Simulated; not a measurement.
AgI (started from an entry of an open crystallographic database), relaxed with r2SCAN in a PAW code: it is cubic, F-43m (No. 216); a = 6.577 Å in the conventional setting, 35.57 Å³ an atom. Ag is surrounded by 4 I at 2.85 Å; I is surrounded by 4 Ag at 2.85 Å. The primitive cell holds 2 atoms in 71.13 Å³. The values are computed, non-magnetic, and not measurements.

Computed values: PBE gives a gap of 1.34 eV and PBE0 (25 % exact exchange) 3.18 eV; one over PBE's mean ε∞ is 0.193. Without spin-orbit coupling PBE's valence top is a threefold level at Γ and the gap is 1.341 eV; with it the level splits into four states above two, Δ₀ = 0.639 eV apart. HSE06+SOC (4×4×4) gives a least gap of 2.23 eV, direct. In PBE's bands the lowest conduction level rises by 0.180 eV from Γ to the point 0.0955 1/Å along Γ–X; the direct gap at Γ is 1.34 eV. r2SCAN's ε∞ is 4.63.

Taking the gap as linear in the share of unscreened exchange, estimate the gap of the hybrid whose share is 1/ε∞.
The slope is (3.18 − 1.34)/0.25 = 7.36 eV per unit share, so E_g ≈ 1.34 + 7.36 × 0.193 = 2.76 eV. The run with that share gives 2.75 eV (4×4×4 mesh), -0.01 eV from the straight line.

If the centre of gravity stays and the conduction band doesn't move, what gap follows with spin-orbit coupling?
The fourfold level rises by Δ₀/3 = 0.213 eV and the twofold one falls by 2Δ₀/3, so E_g ≈ 1.341 − 0.213 = 1.128 eV. The PBE+SOC run gives 1.115 eV, -0.012 eV from the estimate.

At what wavelength does absorption set in by HSE06+SOC, excitons left aside?
λ = 1239.84 eV nm/E: 556 nm for the least gap. The direct edge lies in the visible range.

Estimate the electron mass at Γ from the rise of PBE's conduction level.
A parabola gives m*/mₑ = (ħ²/2mₑ) k²/ΔE = 3.810 × 0.0955²/0.180 = 0.193. The band flattens away from Γ; with E(1 + E/E_g) = ħ²k²/2m* the mass at the edge is 0.193/(1 + 0.180/1.34) = 0.170 (1/E_g is only a rough value for the bending). It is PBE's mass, and a gap that is too small makes it too light.

What refractive index and reflectivity at normal incidence follow, below the gap and above the phonons?
n = √4.63 = 2.152; R = ((n − 1)/(n + 1))² = (1.152/3.152)² = 13.4 % a face.

Only the levels marked +SOC include spin-orbit coupling.

The meshes of the hybrids are coarse, so their gaps aren't converged to the digits shown.

Run times: 10 timed runs behind this (inputs of 2 atoms) took 2.8 s to 2.7 min of wall time each (median 23 s), on 2 threads of AMD EPYC 7R43 (Zen 3). Among them: PBE band structure, 4.6 s; PBE relaxation, 9.6 s; r2SCAN relaxation, 11 s; PBE0 single point, 55 s. Launch command: `dft run input.yaml --threads 2 --pin off --max-ram 2211MiB --backend cpu --events-out ev --progress --plain --runs-dir out`. The times give a sense of scale, and aren't a controlled comparison. The hosts were shared, so the times are rough. The program was a development build.
